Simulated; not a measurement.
# BaHg: a single-point run

Wanted: a converged single-point run for BaHg, and a check of what comes out. The structure is shown as the input types it.

Computed with an electronic-structure code (DFT, LDA, PAW with the program's default frozen-core files, scalar-relativistic; levels and slopes on a fine mesh, independent-particle optical spectra, unless a step's input says otherwise).

## (1) The starting structure

Symmetry: Pm-3m, No. 221, cubic system. Conventional cell: a = 4.023 Å, b = 4.023 Å, c = 4.023 Å, α = 90.00°, β = 90.00°, γ = 90.00°. Around Ba (site symmetry m-3m) lie 8 Hg at 3.48 Å. Around Hg (site symmetry m-3m) lie 8 Ba at 3.48 Å.

Coordinates:

```
Ba Hg
1.0
     4.02325    0.00000    0.00000
     0.00000    4.02325    0.00000
     0.00000    0.00000    4.02325
Ba Hg
1 1
Direct
  0.00000 0.00000 0.00000
  0.50000 0.50000 0.50000
```

## (2) Input and run

input.yaml

```yaml
crystal:
  lattice:
    - [4.023250479, 0.0, 0.0]
    - [0.0, 4.023250479, 0.0]
    - [0.0, 0.0, 4.023250479]
  atoms:
    - { symbol: Ba, position: [0.0, 0.0, 0.0] }
    - { symbol: Hg, position: [0.5, 0.5, 0.5] }
kpoints:
  mp_grid: { grid: [8, 8, 8] }
scf:
  occupations: { method: fermi_dirac, width: 0.1 }
  max_iter: 80
hamiltonian:
  xc: lda
  pseudopotentials: { kind: paw }
output:
  forces: true
  stress: true
  eigenvalues: true
  eigenstates:
    nscf_kmesh: { grid: [16, 16, 16] }
    de_dk: true
    e_range: [-14, 14]
  optics:
    e_range: [0, 20]
    de: 0.2
    sigma: 0.2
    bands: { spectra_wanted_up_to: 20 }
    nscf_kmesh: { grid: [16, 16, 16] }
    drude_damping: 0.03
checkpoint:
  write: ck
  write_wavefunctions: false
magnetization:
  spin_polarized: true
  initial_magnetization: 7
```

On the command line:

```console
$ dft run input.yaml --threads 1 --pin off --max-ram 3072MiB --backend cpu --events-out ev --progress --plain --runs-dir out
```

**Question.** How will this run end, and is anything wrong with its input?

This run ends as converged, with warnings (optics on partly filled bands, seeded moment not kept). Its log warns: «the starting moments were not kept: the SCF closed with an absolute magnetisation of 1.1e-7 μB, where they sum to 7 μB in size (2 sites) ...»

Look at the input: magnetization.spin_polarized is true; magnetization.initial_magnetization is 7. The risk: unrealistic starting moment. The run ends with a total moment of 0.00 μB. It still converged here, which does not make the setting sound.

Run again and compare: delete magnetization.spin_polarized and magnetization.initial_magnetization (the default then holds).

Of two timed runs behind this (inputs of 2 atoms), the shorter took 2.4 min of wall time and the longer 5.2 min, on one thread of Arm Neoverse V1. Of these: LDA band structure, 2.4 min. The hosts were shared, and the program was a development build.
